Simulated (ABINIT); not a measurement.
# LaS (Fm-3m) in ABINIT: a run that goes wrong, beside a sound one

A flawed run on LaS and a sound one for comparison.

Program: ABINIT 10.8.3 (patched build). These are calculated values, not measurements. Logs are shortened: lines on timing, memory, paths and dates and some standing lists are left out, and cuts for length are marked. The log counts tension as positive stress, the text compression.

## 1. The crystal as given

The structure is cubic, space group Fm-3m (No. 225). The conventional cell has a = 5.854 Å, b = 5.854 Å, c = 5.854 Å, α = 90.00°, β = 90.00°, γ = 90.00°. La (site symmetry m-3m) is surrounded by 6 S at 2.93 Å. Around S (site symmetry m-3m) lie 6 La at 2.93 Å.

## 2. A run with an altered input

File run.abi:

```
# Pseudopotentials
pp_dirpath "./"
pseudos "La.GGA_PBE-dft.xml, S.GGA_PBE-dft.xml"

# Structure
acell 3*1.0
rprim
     0.0000000000     5.5312283668     5.5312283668
     5.5312283668     0.0000000000     5.5312283668
     5.5312283668     5.5312283668     0.0000000000
ntypat 2
znucl 57 16
natom 2
typat 1 2
xred
     0.0000000000     0.0000000000     0.0000000000
     0.5000000000     0.5000000000     0.5000000000

# Plane-wave basis
ecut 18.0
pawecutdg 36.0

# k points
kptopt 1
ngkpt 1 1 1
nshiftk 1
shiftk 0.0 0.0 0.0

# Exchange and correlation
ixc -497498
usekden 1
pawxcdev 0

# Bands and occupations
nband 16
occopt 3
tsmear 0.00183747

# SCF cycle
nstep 80
tolvrs 1.0e-7

# Output
iomode 3
prtwf 0
prtden 0
prteig 0
prtebands 0
enunit 2
```

Potentials or basis: unnamed-code PAW PBE default generated set, frozen core.

Command:

```bash
$ mpirun --bind-to none -np 4 abinit run.abi > log 2>&1
```

run.abo:

```text
[... set-up lines left out ...]
 ETOT  1  -13.720462098446    -1.372E+01 4.749E-01 7.479E+00
 ETOT  2  -13.624553261283     9.591E-02 4.245E-02 1.301E+00
 ETOT  3  -13.623844589719     7.087E-04 2.273E-02 2.918E-01
 ETOT  4  -13.624285186077    -4.406E-04 1.700E-03 1.500E-02
 ETOT  5  -13.624427913997    -1.427E-04 1.046E-03 5.167E-04
 ETOT  6  -13.624438224625    -1.031E-05 8.939E-05 3.401E-05
 ETOT  7  -13.624438639160    -4.145E-07 3.193E-05 2.650E-06
 ETOT  8  -13.624438644216    -5.056E-09 2.730E-06 2.545E-07
[... 148 lines left out ...]
            fcart     -0.0000000000E+00 -0.0000000000E+00 -0.0000000000E+00
                      -0.0000000000E+00 -0.0000000000E+00 -0.0000000000E+00
            rprim      0.0000000000E+00  5.5312283668E+00  5.5312283668E+00
                       5.5312283668E+00  0.0000000000E+00  5.5312283668E+00
                       5.5312283668E+00  5.5312283668E+00  0.0000000000E+00
           strten     -9.3438865600E-04 -9.3438865600E-04 -9.3438865600E-04
                       0.0000000000E+00  0.0000000000E+00  0.0000000000E+00
           xangst      0.0000000000E+00  0.0000000000E+00  0.0000000000E+00
                       2.9269999980E+00  2.9269999980E+00  2.9269999980E+00
             xred      0.0000000000E+00  0.0000000000E+00  0.0000000000E+00
                       5.0000000000E-01  5.0000000000E-01  5.0000000000E-01
 Calculation completed.
```

Wall time 36 s (4 MPI ranks of Arm Neoverse V2, shared host); peak memory 0.92 GiB.

Self-consistency was reached. The input was made wrong on purpose: single k point (ngkpt = 1 × 1 × 1). The program ran through all the same, so the numbers look like a result but aren't the crystal's properties.

## 3. Single point, r2SCAN

run.abi: that of step 2 with these lines changed.

```diff
@@ -24,3 +24,3 @@
 kptopt 1
-ngkpt 1 1 1
+ngkpt 8 8 8
 nshiftk 1
@@ -39,3 +39,3 @@
 # SCF cycle
-nstep 80
+nstep 100
 tolvrs 1.0e-7
```

Potentials or basis: unnamed-code PAW PBE default generated set, frozen core.

Command:

```bash
$ mpirun --bind-to none -np 4 abinit run.abi > log 2>&1
```

It took 48 s on 4 MPI ranks of Arm Neoverse V2, shared host; peak memory 0.92 GiB.

It converged, with:

- Free energy: -378.5717 eV
- Pressure: 1.5 GPa
- Band gap on the k mesh: none (metal or under the smearing width)
- Valence electrons inside the program's atomic spheres: La 8.25; S 5.48

Levels at points of the mesh, in eV from the Fermi level:
| k point | band 4 | band 5 | band 6 | band 7 | band 8 | band 9 | band 10 | band 11 | band 12 | band 13 |
| --- | --- | --- | --- | --- | --- | --- | --- | --- | --- | --- |
| (0.00, 0.00, 0.00) | -17.47 | -14.78 | -3.69 | -3.69 | -3.69 | 0.18 | 0.18 | 0.18 | 1.20 | 1.20 |
| (0.50, 0.00, 0.00) | -17.52 | -13.19 | -6.16 | -5.19 | -5.19 | 1.26 | 1.68 | 1.68 | 2.05 | 2.05 |
| (0.50, 0.50, 0.00) | -17.74 | -14.69 | -4.09 | -3.73 | -3.73 | -1.93 | 1.89 | 1.90 | 2.03 | 2.03 |

Caveat: totals of a meta-GGA on PAW files have another zero than those of a GGA; the PAW data sets were made with another functional, which shifts forces and pressure a little. The run has no spin-orbit coupling, so splittings on La are missing.
